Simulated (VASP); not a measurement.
ZnCdTe2, 4 atoms in the cell. The structure is trigonal, space group R3m (No. 160). The conventional cell has a = 4.533 Å, b = 4.533 Å, c = 22.200 Å, α = 90.00°, β = 90.00°, γ = 120.00°. Zn (site symmetry 3m) has 4 Te at 2.67 to 2.74 Å as nearest neighbours. Cd (site symmetry 3m) has 4 Te at 2.82 to 2.87 Å as nearest neighbours. Around Te (site symmetry 3m) lie 3 Zn at 2.74 Å and 1 Cd at 2.87 Å. Around Te (site symmetry 3m) lie 1 Zn at 2.67 Å and 3 Cd at 2.82 Å. The cell comes from a database or a generator and needn't be the stable form of this composition.

```yaml
Program: VASP 6.6.1
Task: single point
Functional: PBEsol
Potentials_or_basis: VASP PAW PBE potentials, release 64 (Zn, Cd, Te)
Cutoff: 520 eV
k_mesh: 6 × 6 × 6
Occupations: gaussian, width 0.1 eV
Spin: no spin polarisation
Dipole_correction: no
Further_INCAR_settings: ALGO = Fast; EDIFF = 1e-06; NBANDS = 26
```

Potentials or basis: VASP PAW PBE potentials, release 64 (Zn, Cd, Te).

Command:

```console
$ cat potpaw_PBE.64/Zn/POTCAR potpaw_PBE.64/Cd/POTCAR potpaw_PBE.64/Te/POTCAR > POTCAR
$ mpirun -np 1 vasp_std > vasp.out
```

Hardware: 1 thread of Intel(R) Xeon(R) Platinum 8488C (Sapphire Rapids) (shared host).

Estimate the wall time of this run.

Run time: 4.5 min on 1 thread of Intel(R) Xeon(R) Platinum 8488C (Sapphire Rapids) (shared host), peak memory 0.52 GiB. Counts: scf iterations 15, k points 32.
